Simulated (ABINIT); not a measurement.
# HfW2 (Fmmm) in ABINIT: reference runs

Aim: a first look at HfW2 with PBE, on the cell as given and on a disturbed one.

All numbers are computed with ABINIT 10.8.3 (patched build); they aren't measurements. Logs are shortened: lines on timing, memory, paths and dates and some standing lists are left out, and cuts for length are marked. The log counts tension as positive stress, the text compression.

## (1) The structure

It takes space group Fmmm (No. 69, orthorhombic). Conventional cell: a = 3.236 Å, b = 4.747 Å, c = 13.802 Å, α = 90.00°, β = 90.00°, γ = 90.00°. Around W (site symmetry mm2) lie 6 W at 2.67 to 2.87 Å and 2 Hf at 2.89 Å. Hf (site symmetry mmm) is surrounded by 6 Hf at 2.87 to 3.24 Å and 4 W at 2.89 Å.

The cell comes from a database or a generator and needn't be the stable form of this composition.

## (2) Single point, PBE

Contents of run.abi:

```
pp_dirpath "./"
pseudos "W.GGA_PBE-JTH.xml, Hf.GGA_PBE-JTH.xml"

structure "poscar:POSCAR"
natom 3
chkprim 0
chksymtnons 0
tolsym 1.0e-6

ecut 19.0
pawecutdg 38.0
pawxcdev 0

kptopt 1
ngkpt 10 10 10
nshiftk 1
shiftk 0.0 0.0 0.0

ixc 11

nband 24
occopt 3
tsmear 0.05 eV

nstep 100
tolvrs 1.0e-9

iomode 3
prtwf 0
prtden 0
prteig 0
prtebands 0
```

Contents of POSCAR:

```
HfW2
1.0
    0.0000000000      2.3735311903      6.9009619619
    1.6182010000      0.0000000000      6.9009619619
    1.6182010000      2.3735311903      0.0000000000
W Hf
2 1
Direct
    0.6732815000      0.6732815000      0.3267185000  W
    0.3267185000      0.3267185000      0.6732815000  W
    0.0000000000      0.0000000000      0.0000000000  Hf
```

Potentials or basis: JTH PAW PBE v2.0.

Started as:

```console
abinit run.abi > log 2>&1
```

run.abo:

```text
.Version 10.8.3 of ABINIT
 Symmetries : space group Fm m m (# 69); Bravais oF (face-center ortho.)
================================================================================
 Values of the parameters that define the memory need of the present run
     intxc =       0    ionmov =       0      iscf =      17    lmnmax =      18
     lnmax =       6     mgfft =      60  mpssoang =       3    mqgrid =    3001
     natom =       3  nloc_mem =       2    nspden =       1   nspinor =       1
    nsppol =       1      nsym =       8    n1xccc =       1    ntypat =       2
    occopt =       3   xclevel =       2
       mpw =        1435          nfft =      216000          nkpt =         171
 PAW method is used; the additional fine FFT grid is defined by:
   mgfftf=        80    nfftf =    512000
================================================================================
================================================================================

--------------------------------------------------------------------------------
------------- Echo of variables that govern the present computation ------------
--------------------------------------------------------------------------------
 -outvars: echo values of preprocessed input variables --------
            acell      1.0000000000E+00  1.0000000000E+00  1.0000000000E+00 Bohr
              amu      1.83850000E+02  1.78490000E+02
          chkprim           0
      chksymtnons           0
             ecut      1.90000000E+01 Hartree
                       outvar_i_n : Printing only first  50 k-points.
              ixc          11
                       outvar_i_n : Printing only first  50 k-points.
         kptrlatt       10    0    0      0   10    0      0    0   10
          kptrlen      5.42855687E+01
            natom           3
            nband          24
            ngfft          60      60      60
          ngfftdg          80      80      80
             nkpt         171
            nstep         100
             nsym           8
           ntypat           2
                       prtocc : prtvol=0, do not print more k-points.
           occopt           3
        pawecutdg      3.80000000E+01 Hartree
         pawxcdev           0
           prtden           0
        prtebands           0
           prteig           0
            prtwf           0
            rprim      0.0000000000E+00  4.4853239010E+00  1.3040928113E+01
                       3.0579567067E+00  0.0000000000E+00  1.3040928113E+01
                       3.0579567067E+00  4.4853239010E+00  0.0000000000E+00
          spgroup          69
           tolsym      1.00000000E-06
           tolvrs      1.00000000E-09
           tsmear      1.83746611E-03 Hartree
            typat      1  1  2
[... 163 lines left out ...]
    1     -0.00000000000000     0.00000000000000     0.00114166037386
    2      0.00000000000000    -0.00000000000000    -0.00114166037386
    3     -0.00000000000000     0.00000000000000     0.00000000000000
 frms,max,avg= 5.3818386E-04 1.1416604E-03   0.000E+00  0.000E+00  0.000E+00 h/b

 cartesian forces (eV/Angstrom) at end:
    1     -0.00000000000000     0.00000000000000     0.05870653681930
    2      0.00000000000000    -0.00000000000000    -0.05870653681930
    3     -0.00000000000000     0.00000000000000     0.00000000000000
 frms,max,avg= 2.7674527E-02 5.8706537E-02   0.000E+00  0.000E+00  0.000E+00 e/A
 length scales=  1.000000000000  1.000000000000  1.000000000000 bohr
              =  0.529177210544  0.529177210544  0.529177210544 angstroms
 Fermi (or HOMO) energy (hartree) =   0.16827   Average Vxc (hartree)=  -0.46502
 Eigenvalues (hartree) for nkpt= 171  k points:
 kpt#   1, nband= 24, wtk=  0.00100, kpt=  0.0000  0.0000  0.0000 (reduced coord)
  -2.53727   -2.53397   -2.07101   -1.23387   -1.21650   -1.20748   -1.20648   -1.20575
  -1.20500   -0.92212   -0.90408   -0.89882   -0.13635   -0.02656   -0.00405    0.09024
   0.13598    0.13603    0.15314    0.16050    0.18612    0.20834    0.24737    0.26535
      occupation numbers for kpt#   1
   2.00000    2.00000    2.00000    2.00000    2.00000    2.00000    2.00000    2.00000
   2.00000    2.00000    2.00000    2.00000    2.00000    2.00000    2.00000    2.00000
   2.00000    2.00000    1.99947    1.97125    0.00012    0.00000    0.00000    0.00000
 prteigrs : prtvol=0 or 1, do not print more k-points.

--- !EnergyTerms
iteration_state     : {dtset: 1, }
comment             : Components of total free energy in Hartree
kinetic             :  1.90242202612533E+01
hartree             :  2.87951991408086E+01
xc                  : -2.43483387751587E+01
Ewald energy        : -1.55351423551604E+02
psp_core            :  2.09062913626157E+01
local_psp           : -6.39272408962037E+01
PAW spherical_terms : -1.31866152803918E+01
internal            : -1.88087907738681E+02
'-kT*entropy'       : -8.32494935209034E-04
total_energy        : -1.88088740233616E+02
total_energy_eV     : -5.11815535901692E+03
...

--- !EnergyTermsDC
iteration_state     : {dtset: 1, }
comment             : '"Double-counting" decomposition of free energy'
band_energy         : -3.31700691044100E+01
Ewald energy        : -1.55351423551604E+02
psp_core            :  2.09062913626157E+01
xc_dc               : -4.07417096310109E+01
PAW spherical_terms :  2.02690038015262E+01
internal            : -1.88087907122883E+02
'-kT*entropy'       : -8.32494935209034E-04
total_energy_dc     : -1.88088739617819E+02
total_energy_dc_eV  : -5.11815534226021E+03
...

--- !EnergyTermsWithPAWCore
iteration_state     : {dtset: 1, }
comment             : 'Components of total free energy, including PAW core contributions'
Total energy        : -4.73643380533133E+04
Total energy DC     : -4.73643380526976E+04
Total energy (eV)   : -1.28884929705393E+06
Total energy DC (eV): -1.28884929703717E+06
...

 Cartesian components of stress tensor (hartree/bohr^3)
  sigma(1 1)= -3.53949588E-05  sigma(3 2)=  0.00000000E+00
  sigma(2 2)=  5.36483273E-05  sigma(3 1)=  0.00000000E+00
  sigma(3 3)=  7.57664262E-06  sigma(2 1)=  0.00000000E+00

-Cartesian components of stress tensor (GPa)         [Pressure= -2.5332E-01 GPa]
- sigma(1 1)= -1.04135564E+00  sigma(3 2)=  0.00000000E+00
- sigma(2 2)=  1.57838828E+00  sigma(3 1)=  0.00000000E+00
- sigma(3 3)=  2.22912522E-01  sigma(2 1)=  0.00000000E+00

== END DATASET(S) ==============================================================
================================================================================

 -outvars: echo values of variables after computation  --------
            acell      1.0000000000E+00  1.0000000000E+00  1.0000000000E+00 Bohr
           etotal     -1.8808873962E+02
            fcart     -2.2533919710E-19  1.8995394300E-19  1.1416603739E-03
                       4.1443316216E-19 -3.1887242725E-19 -1.1416603739E-03
                      -1.8909396506E-19  1.2891848424E-19  7.2280144832E-20
            rprim      0.0000000000E+00  4.4853239010E+00  1.3040928113E+01
                       3.0579567067E+00  0.0000000000E+00  1.3040928113E+01
                       3.0579567067E+00  4.4853239010E+00  0.0000000000E+00
           strten     -3.5394958849E-05  5.3648327260E-05  7.5766426195E-06
                       0.0000000000E+00  0.0000000000E+00  0.0000000000E+00
           xangst      1.6182010000E+00  2.3735311903E+00  9.2925800423E+00
                       1.6182010000E+00  2.3735311903E+00  4.5093438815E+00
                       0.0000000000E+00  0.0000000000E+00  0.0000000000E+00
             xred      6.7328150000E-01  6.7328150000E-01  3.2671850000E-01
                       3.2671850000E-01  3.2671850000E-01  6.7328150000E-01
                       0.0000000000E+00  0.0000000000E+00  0.0000000000E+00
 Calculation completed.
```

It took 15 min on 1 thread of Arm Neoverse V2, shared host; peak memory 0.55 GiB.

What came out:

* Free energy: -5118.1553 eV
* Pressure: -0.3 GPa
* Largest force: 0.059 eV/Å
* Band gap on the k mesh: none (metal or under the smearing width)
* Valence electrons inside the program's atomic spheres: W 11.66; Hf 9.67

Forces on the atoms (eV/Å):
```
W    0.000  0.000  0.059
W    0.000  0.000 -0.059
Hf   0.000  0.000  0.000
```

Levels at points of the mesh, in eV from the Fermi level:
```
           k point  band 17  band 18  band 19  band 20  band 21  band 22  band 23  band 24
(0.00, 0.00, 0.00)    -0.88    -0.88    -0.41    -0.21     0.49     1.09     2.15     2.64
(0.50, 0.00, 0.00)    -2.21    -1.21    -0.53    -0.14     1.50     2.19     2.56     3.36
(0.50, 0.50, 0.00)    -0.59    -0.51     0.01     0.28     0.85     1.50     1.87     1.92
(0.50, 0.00, 0.50)    -2.91    -2.22     0.99     2.04     2.57     2.86     3.41     3.94
(0.00, 0.50, 0.50)    -1.69    -1.07    -1.06     0.33     1.26     1.90     4.74     5.52
```

The run has no spin-orbit coupling, so splittings on Hf, W are missing.

## (3) Single point, PBE

Contents of run.py:

```python
import json, os
import numpy as np
from ase.units import GPa
from ase.calculators.abinit import Abinit, AbinitProfile
from ase.io import read

atoms = read('HfW2.cif')

profile = AbinitProfile(command='abinit', pp_paths=[os.path.abspath('pseudos')])
params = dict(
    pps='pawxml', xc='PBE',
    chksymtnons=0,
    tolsym=1e-06,
    ecut=517.0163,
    pawecutdg=1034.0327,
    pawxcdev=0,
    kptopt=1,
    ngkpt=[10, 10, 10],
    nshiftk=1,
    shiftk=[0.0, 0.0, 0.0],
    ixc=11,
    nband=24,
    occopt=3,
    tsmear=0.05,
    nstep=100,
    tolvrs=1e-09,
    prtwf=0,
    prtden=0,
)

atoms.calc = Abinit(profile=profile, directory='run', **params)
energy = atoms.get_potential_energy()
forces = atoms.get_forces()
stress = atoms.get_stress()
print(f'energy {energy:.6f} eV')
print('forces (eV/A)')
print(np.round(forces, 5))
print('stress (GPa, Voigt, tension positive)', np.round(stress / GPa, 4))
json.dump(dict(energy=energy, forces=forces.tolist(), stress=stress.tolist(), cell=atoms.cell.tolist(), frac=atoms.get_scaled_positions(wrap=False).tolist()), open('results.json', 'w'))
```

Contents of HfW2.cif:

```cif
data_HfW2
_cell_length_a 7.29773433
_cell_length_b 7.08814859
_cell_length_c 2.87266858
_cell_angle_alpha 82.61120463
_cell_angle_beta 74.41128567
_cell_angle_gamma 22.97750971
_space_group_name_H-M_alt 'P1'
_space_group_name_Hall 'P 1'
_space_group_IT_number 1
loop_
_space_group_symop_operation_xyz
'x,y,z'
loop_
_atom_site_label
_atom_site_type_symbol
_atom_site_symmetry_multiplicity
_atom_site_Wyckoff_symbol
_atom_site_fract_x
_atom_site_fract_y
_atom_site_fract_z
_atom_site_occupancy
W1 W 1 a 0.6732815000 0.6732815000 0.3267185000 1
W2 W 1 a 0.3267185000 0.3267185000 0.6732815000 1
Hf1 Hf 1 a 0.0000000000 0.0000000000 0.0000000000 1
```

Potentials or basis: JTH PAW PBE v2.0.

Started as:

```console
python run.py
```

It took 16 min on 1 thread of Arm Neoverse V2, shared host; peak memory 0.54 GiB.

It converged, with:

```
Free energy                                           : -5118.1553 eV
Pressure                                              : -0.3 GPa
Largest force                                         : 0.059 eV/Å
Band gap on the k mesh                                : none (metal or under the smearing width)
Valence electrons inside the program's atomic spheres : W 11.66; Hf 9.67
```

Forces in eV/Å, atoms in the order of the input:
```
W    0.056  0.015 -0.011
W   -0.056 -0.015  0.011
Hf   0.000  0.000  0.000
```

Stress tensor (GPa, compression positive):
```
-0.37  0.34 -0.24
 0.34 -0.59  1.17
-0.24  1.17  0.19
```

Levels at points of the mesh, in eV from the Fermi level:
```
           k point  band 18  band 19  band 20  band 21  band 22  band 23
(0.00, 0.00, 0.00)    -0.88    -0.41    -0.21     0.49     1.09     2.15
(0.50, 0.00, 0.00)    -1.21    -0.53    -0.14     1.50     2.19     2.56
(0.50, 0.50, 0.00)    -0.51     0.01     0.28     0.85     1.50     1.87
(0.50, 0.00, 0.50)    -2.22     0.99     2.04     2.57     2.86     3.41
(0.00, 0.50, 0.50)    -1.07    -1.06     0.33     1.26     1.90     4.74
```

## (4) Single point, PBE (atoms moved at random, drawn with an rms of 0.05 Å)

Contents of run.abi:

```
# Pseudopotentials
pp_dirpath "./"
pseudos "W.GGA_PBE-JTH.xml, Hf.GGA_PBE-JTH.xml"

# Structure
acell 13.7907192088 13.3946595714 5.4285568687
rprim
     0.0000000000     0.3252422031     0.9456307468
     0.2282967095     0.0000000000     0.9735916045
     0.5633093248     0.8262460920     0.0000000000
ntypat 2
znucl 74 72
natom 3
typat 1 1 2
xred
     0.6784840000     0.6777090000     0.3152100000
     0.3356400000     0.3188100000     0.6695210000
    -0.0152720000     0.0160650000     0.0040480000
chkprim 0
chksymtnons 0
tolsym 1.0e-6

# Plane-wave basis
ecut 19.0
pawecutdg 38.0
pawxcdev 0

# k points
kptopt 1
ngkpt 10 10 10
nshiftk 1
shiftk 0.0 0.0 0.0

# Exchange and correlation
ixc 11

# Bands and occupations
nband 24
occopt 3
tsmear 0.05 eV

# SCF cycle
nstep 100
tolvrs 1.0e-9

# Output
iomode 3
prtwf 0
prtden 0
prteig 0
prtebands 0
enunit 1
```

Potentials or basis: JTH PAW PBE v2.0.

Started as:

```console
abinit run.abi > log 2>&1
```

run.abo:

```text
.Version 10.8.3 of ABINIT
 Symmetries : space group P1 (#  1); Bravais aP (primitive triclinic)
================================================================================
 Values of the parameters that define the memory need of the present run
     intxc =       0    ionmov =       0      iscf =      17    lmnmax =      18
     lnmax =       6     mgfft =      60  mpssoang =       3    mqgrid =    3001
     natom =       3  nloc_mem =       2    nspden =       1   nspinor =       1
    nsppol =       1      nsym =       1    n1xccc =       1    ntypat =       2
    occopt =       3   xclevel =       2
       mpw =        1435          nfft =       77760          nkpt =         504
 PAW method is used; the additional fine FFT grid is defined by:
   mgfftf=        80    nfftf =    204800
================================================================================
================================================================================

--------------------------------------------------------------------------------
------------- Echo of variables that govern the present computation ------------
--------------------------------------------------------------------------------
 -outvars: echo values of preprocessed input variables --------
            acell      1.3790719209E+01  1.3394659571E+01  5.4285568687E+00 Bohr
              amu      1.83850000E+02  1.78490000E+02
          chkprim           0
      chksymtnons           0
             ecut      1.90000000E+01 Hartree
           enunit           1
                       outvar_i_n : Printing only first  50 k-points.
              ixc          11
                       outvar_i_n : Printing only first  50 k-points.
         kptrlatt       10    0    0      0   10    0      0    0   10
          kptrlen      5.42855687E+01
            natom           3
            nband          24
            ngfft          60      54      24
          ngfftdg          80      80      32
             nkpt         504
            nstep         100
             nsym           1
           ntypat           2
                       prtocc : prtvol=0, do not print more k-points.
           occopt           3
        pawecutdg      3.80000000E+01 Hartree
         pawxcdev           0
           prtden           0
        prtebands           0
           prteig           0
            prtwf           0
            rprim      0.0000000000E+00  3.2524220310E-01  9.4563074680E-01
[... 179 lines left out ...]
 kpt#   1, nband= 24, wtk=  0.00100, kpt=  0.0000  0.0000  0.0000 (reduced coord)
 -69.03203  -68.91603  -56.38810  -33.61478  -33.12653  -32.81713  -32.79659  -32.78325
 -32.74066  -25.12244  -24.62532  -24.47955   -3.72067   -0.74784   -0.11275    2.34121
   3.55582    3.79595    4.05559    4.34793    5.26761    5.65228    6.77690    7.12472
 prteigrs : prtvol=0 or 1, do not print more k-points.

--- !EnergyTerms
iteration_state     : {dtset: 1, }
comment             : Components of total free energy in Hartree
kinetic             :  1.90442686739604E+01
hartree             :  2.94357558899032E+01
xc                  : -2.43549171927383E+01
Ewald energy        : -1.54706556158420E+02
psp_core            :  2.09062914053270E+01
local_psp           : -6.52306265730730E+01
PAW spherical_terms : -1.31810180460708E+01
internal            : -1.88086802001112E+02
'-kT*entropy'       : -8.51250063084217E-04
total_energy        : -1.88087653251175E+02
total_energy_eV     : -5.11812578071786E+03
...

--- !EnergyTermsDC
iteration_state     : {dtset: 1, }
comment             : '"Double-counting" decomposition of free energy'
band_energy         : -3.31776494053076E+01
Ewald energy        : -1.54706556158420E+02
psp_core            :  2.09062914053270E+01
xc_dc               : -4.13802926492061E+01
PAW spherical_terms :  2.02714061615979E+01
internal            : -1.88086800646009E+02
'-kT*entropy'       : -8.51250063084217E-04
total_energy_dc     : -1.88087651896072E+02
total_energy_dc_eV  : -5.11812574384364E+03
...

--- !EnergyTermsWithPAWCore
iteration_state     : {dtset: 1, }
comment             : 'Components of total free energy, including PAW core contributions'
Total energy        : -4.73643369663309E+04
Total energy DC     : -4.73643369649758E+04
Total energy (eV)   : -1.28884926747563E+06
Total energy DC (eV): -1.28884926743875E+06
...

 Cartesian components of stress tensor (hartree/bohr^3)
  sigma(1 1)= -6.39178130E-05  sigma(3 2)=  1.66741879E-05
  sigma(2 2)= -1.42600180E-05  sigma(3 1)=  1.75073455E-07
  sigma(3 3)= -4.57861171E-05  sigma(2 1)= -1.68012922E-06

-Cartesian components of stress tensor (GPa)         [Pressure=  1.2157E+00 GPa]
- sigma(1 1)= -1.88052698E+00  sigma(3 2)=  4.90571544E-01
- sigma(2 2)= -4.19544215E-01  sigma(3 1)=  5.15083889E-03
- sigma(3 3)= -1.34707407E+00  sigma(2 1)= -4.94311082E-02

== END DATASET(S) ==============================================================
================================================================================

 -outvars: echo values of variables after computation  --------
            acell      1.3790719209E+01  1.3394659571E+01  5.4285568687E+00 Bohr
           etotal     -1.8808765190E+02
            fcart      1.3977102888E-03  2.4078102767E-03 -1.4082717020E-02
                       3.7944753764E-03 -3.9858517557E-03  8.4622054598E-03
                      -5.1921856651E-03  1.5780414790E-03  5.6205115598E-03
            rprim      0.0000000000E+00  3.2524220310E-01  9.4563074680E-01
                       2.2829670950E-01  0.0000000000E+00  9.7359160450E-01
                       5.6330932480E-01  8.2624609200E-01  0.0000000000E+00
           strten     -6.3917812970E-05 -1.4260018030E-05 -4.5786117071E-05
                       1.6674187854E-05  1.7507345528E-07 -1.6801292195E-06
           xangst      1.6067425177E+00  2.3585637010E+00  9.3590362994E+00
                       1.5993182114E+00  2.3857809831E+00  4.5163345528E+00
                       3.2546876694E-02 -2.6640514061E-02  5.4724628280E-03
             xred      6.7848400000E-01  6.7770900000E-01  3.1521000000E-01
                       3.3564000000E-01  3.1881000000E-01  6.6952100000E-01
                      -1.5272000000E-02  1.6065000000E-02  4.0480000000E-03
 Calculation completed.
```

It took 21 min on 1 thread of Arm Neoverse V2, shared host; peak memory 0.65 GiB.

What came out:

* Free energy: -5118.1257 eV
* Pressure: 1.2 GPa
* Largest force: 0.738 eV/Å
* Band gap on the k mesh: none (metal or under the smearing width)
* Valence electrons inside the program's atomic spheres: W 11.68, 11.70; Hf 9.66

Forces in eV/Å, atoms in the order of the input:
```
W    0.072  0.124 -0.724
W    0.195 -0.205  0.435
Hf  -0.267  0.081  0.289
```
